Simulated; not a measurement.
Here is a calculation.

input.yaml

```yaml
crystal:
  lattice:
    - [1.58090606, -4.24111568, 0.0]
    - [1.58090606, 4.24111568, 0.0]
    - [0.0, 0.0, 3.0951265]
  atoms:
    - { symbol: W, position: [0.14461477, 0.85538523, 0.25] }
    - { symbol: W, position: [0.85538523, 0.14461477, 0.75] }
    - { symbol: B, position: [0.43897816, 0.56102184, 0.25] }
    - { symbol: B, position: [0.56102184, 0.43897816, 0.75] }
hamiltonian:
  xc: pbesol
  pseudopotentials: { kind: paw }
  hubbard: { sites: [{ species: W, l: d, u_eff: 3.0 }] }
kpoints:
  mp_grid: { grid: [9, 9, 9] }
scf:
  occupations: { method: fermi_dirac, width: 0.05 }
output:
  forces: true
  stress: true
  eigenvalues: true
relax:
  f_tol: 0.01
  max_steps: 40
  cell: { stress_tol: 0.05 }
```

Potentials or basis: built-in PAW.

Launch:

```console
$ dft run input.yaml --threads 2 --pin off --max-ram 5632MiB --backend cpu --events-out ev --progress --plain --runs-dir out
```

What does it give for the relaxed cell?

a = 4.504 Å, b = 4.504 Å, c = 3.089 Å, α = 90.00°, β = 90.00°, γ = 139.03°.

What does it give for the band gap on the k mesh?

None (metal or under the smearing width).

What does it give for the space group after relaxing (to 0.05 Å)?

Cmcm (No. 63).

What does it give for the relaxed volume?

10.27 Å³/atom.

Forces on the atoms (eV/Å):
```
W    0.000  0.006  0.000
W    0.000 -0.006  0.000
B    0.000  0.002  0.000
B    0.000 -0.002  0.000
```

Caveat: the plane-wave basis is chosen anew once the cell has moved, so the energies of steps on either side of that aren't comparable; U without spin polarisation on a metal has little footing; the PAW data sets come from PBE, with cores solved anew for the run's functional, which leaves a small shift of forces and pressure; the U is typed as a test and isn't derived for this compound. Spin-orbit coupling is left out, which matters for the levels of W.

Timing: the PBEsol+U cell relaxation behind this (4 atoms in its input) took 24 s (wall time) on 2 threads of Arm Neoverse V2, with a peak memory of 0.48 GiB. The host was shared, so the time is rough. The program was a development build.
